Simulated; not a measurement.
Input and output of a single-point calculation on ZrS3 (P2_1/m) from a database of computed structures (a PAW code, r2SCAN). The cell was relaxed beforehand with r2SCAN+rVV10.

```yaml
crystal:
  lattice:
    - [5.151866962, 0.0, 0.0059364137]
    - [0.0, 3.6378872123, 0.0]
    - [-1.1712166314, 0.0, 8.9329232665]
  atoms:
    - { symbol: Zr, position: [0.2847266681, 0.75, 0.6545999586] }
    - { symbol: Zr, position: [0.7152733319, 0.25, 0.3454000414] }
    - { symbol: S, position: [0.8736667787, 0.75, 0.1683995212] }
    - { symbol: S, position: [0.1263332213, 0.25, 0.8316004788] }
    - { symbol: S, position: [0.2374318251, 0.25, 0.4455089382] }
    - { symbol: S, position: [0.7625681749, 0.75, 0.5544910618] }
    - { symbol: S, position: [0.5271957257, 0.25, 0.8283992555] }
    - { symbol: S, position: [0.4728042743, 0.75, 0.1716007445] }
kpoints:
  mp_grid: { grid: [6, 8, 4] }
  band_path:
    path:
      - [0.0, 0.0, 0.0]
      - [0.0, 0.5, 0.0]
      - [0.0, 0.5, 0.5]
      - [0.0, 0.0, 0.5]
      - [-0.5, 0.0, 0.5]
      - [-0.5, 0.5, 0.5]
      - [-0.5, 0.5, 0.0]
      - [-0.5, 0.0, 0.0]
      - [0.213542, 0.0, -0.044271]
    npoints: 1
hamiltonian:
  xc: r2scan
scf:
  occupations: { method: fixed }
  n_extra_bands: 6
output:
  forces: true
  stress: true
  eigenvalues: true
```

Some lines of the output have been replaced by numbered gaps.
```
Functional definition: r2SCAN
Crystal: 8 atoms, lattice volume = 167.445 Å³
Basis set: ecut = 500 eV, 4257 PW (Γ)
Bands: 36, of which v1, the nominal top of the filled ones, is band 30 counted from 1 (29 counted from 0)
Symmetry: 4 space group operations
Space group: P21/m (ITA 11)
k-points: 70 of 192
SCF 1 converged in 7 iterations: F = -13836.295714 eV  dr2 = 1.80e-8
Free energy (F): -13836.295714 eV
[1]
--- Per-component energies (eV) ---
  E_band       = -341.102968
  E_kinetic    = 1306.932943
  E_local      = -2960.629398
  E_nonlocal   = 325.431399
  E_hartree    = 1059.246828
  E_xc         = -864.764357
  E_vxc        = -992.541389
  E_paw        = -9597.166596
  E_vpaw       = -190.019365
  E_vtau       = 51.224390
  E_ewald      = -3104.358474
  E_core_change = -0.988084
--- Forces (eV/Å), atoms counted from 1 ---
[2]
--- Stress (GPa, compression-positive) ---
        0.778033       0.000000       0.008422
        0.000000       0.935126       0.000000
        0.008422       0.000000       1.008397
  P = ⅓ Tr σ = 0.9072 GPa (9.072 kbar)
--- Band table (eV; the first three rows and the last of 70) ---
[3]
```

The rows of the band table are 0: (0, 0, 0) = Γ, 1: (0, 0, 1/4), 2: (0, 0, -1/2) = B, 69: (-1/2, -1/2, -1/2) = E.

**Question.** Fill in the blanks. They hold the forces, the Fermi energy and the band table.

**Answer.**
```
[1]
Fermi energy:    7.146693 eV
[2]
  atom   1  Zr    -0.00141      0.00000      0.00832
  atom   2  Zr      0.00141      0.00000    -0.00832
  atom   3  S     -0.05019      0.00000      0.01868
  atom   4  S       0.05019      0.00000    -0.01868
  atom   5  S       0.00140      0.00000      0.01486
  atom   6  S     -0.00140      0.00000    -0.01486
  atom   7  S     -0.05027      0.00000    -0.01653
  atom   8  S       0.05027      0.00000      0.01653
[3]
  k-point 0: bands = […, 6.7018, 6.7077, 6.7500, 6.8330, 7.0196, 7.1125, 8.6863, 9.1100, 10.8752, 10.9201, …]
  k-point 1: bands = […, 6.5996, 6.7139, 6.8258, 6.8495, 6.9855, 7.0869, 8.6467, 9.1601, 10.8692, 10.9323, …]
  k-point 2: bands = […, 6.5845, 6.7224, 6.8150, 6.8718, 6.9520, 7.0698, 8.6216, 9.1961, 10.8613, 10.9444, …]
  k-point 69: bands = […, 5.2384, 5.2384, 5.6483, 5.6483, 6.1751, 6.1751, 9.3631, 9.3631, 10.7895, 10.7895, …]
```
Only the leading digits can be foreseen; the rest is this run's record.

Run as `dft run input.yaml --threads 2 --pin off --max-ram 29491MiB --backend cpu --events-out ev --progress --plain --runs-dir out`. It took 21 s on 2 threads of AMD EPYC 7R13 Processor (Zen 3) (shared host); peak host memory 1.1 GiB.

Calculated for a static, non-magnetic cell.
